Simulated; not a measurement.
# Sn: a faulty run and its cure

The input below was meant for crystalline Sn, with PBEsol, plane waves and PAW. Its settings were carried over from an input for a code that works in rydberg.

```yaml
crystal:
  lattice:
    - [-1.59075, 1.59075, 2.91565]
    - [1.59075, -1.59075, 2.91565]
    - [1.59075, 1.59075, -2.91565]
  atoms:
    - { symbol: Sn, position: [0.0, 0.0, 0.0] }
basis:
  ecutwfc: 60
kpoints:
  mp_grid: { grid: [18, 18, 18] }
hamiltonian:
  xc: pbesol
scf:
  occupations: { method: gaussian, width: 0.1 }
  max_iter: 74
output:
  forces: true
  stress: true
  eigenvalues: true
```

Command:

```bash
dft run input.yaml --threads 1 --pin off --max-ram 2560MiB --backend cpu --events-out ev --progress --plain --runs-dir out
```

The program printed (HF is the Harris–Foulkes energy, dr2 the density residual in eV):

```text
Warning: basis.ecutwfc = 60 eV is below the records' recommended 420 eV, and the density's cutoff is lower with it unless basis.ecutrho_ratio is high enough to keep the records' density cutoff: compare with a run at a higher cutoff
Pseudopotential: Sn, paw, valence charge 14, recommended cutoff 420 eV (normal)
Crystal: 1 atom, lattice volume = 29.512 Å³
Basis set: ecut = 60 eV, 35 PW (Γ), exchange–correlation on 20×20×20 points (8 copies of the dense FFT grid, shifted against one another)
Bands: 11, of which v1, the nominal top of the filled ones, is band 7 counted from 1 (6 counted from 0)
Symmetry: 16 space group operations
Space group: I4/mmm (ITA 139), of the structure as read, at distance tolerance 3.1e-5 Å
k-points: 480 of 5832
PAW frozen core: Sn, regenerated for the run's functional, and the local potential with it (the file was generated under x = pbe(κ = 0.804, μ = 0.2195), c = pbe(β = 0.0667))
Initial density: superposition of atomic densities, corrected by the library's trained network
SCF iter   1: HF=-5678.978128 eV  Δρ=1.27e0  dr2=4.79e2
SCF iter   2: HF=-5524.557768 eV  Δρ=4.02e-1  dr2=4.54e1
SCF iter   3: HF=-5470.368278 eV  Δρ=5.32e-2  dr2=9.37e-1
SCF iter   4: HF=-5469.155208 eV  Δρ=5.22e-2  dr2=1.13e0
   ...
SCF iter  12: HF=-5468.431438 eV  Δρ=6.48e-5  dr2=1.10e-6
SCF iter  13: HF=-5468.431438 eV  Δρ=3.82e-5  dr2=3.82e-7
SCF iter  14: F=-5468.431438 eV  HF=-5468.431438 eV  Δρ=2.98e-6  dr2=2.19e-9
Error: refused after 14 iterations: one_centre_occupation = 2.29e0 (threshold 2.00e0); read on the Sn atom at site 0 (counted from 0), in its partial waves of l = 1. The loop had accepted its state. The figure is how many electrons the atom's PAW partial-wave expansion lays in one spin orbital inside its sphere …
```

Question: Which fault does the input hold?
A. An unconverged density accepted at the iteration limit
B. A relaxation cut at too few steps
C. Spin-orbit coupling without non-collinear spin
D. A cutoff meant in rydberg typed as eV
E. Fixed occupations on a metal

Answer: D. A bare number is read in eV; 1 Ry is 13.606 eV. The cure is a cutoff in eV, here the recommended one.

Fix (which also takes the iteration limit of the reference run):

```diff
 basis:
-  ecutwfc: 60
+  ecutwfc: 420
 scf:
-  max_iter: 74
```

Result of the mended run: a pressure of -4.11 GPa, no gap.

Time of the mended run: 23 s on 1 thread of Intel(R) Xeon(R) Processor @ 2.50GHz (Skylake/Cascade Lake) (shared host), peak memory 0.45 GiB.

This form isn't the element's structure at ambient conditions.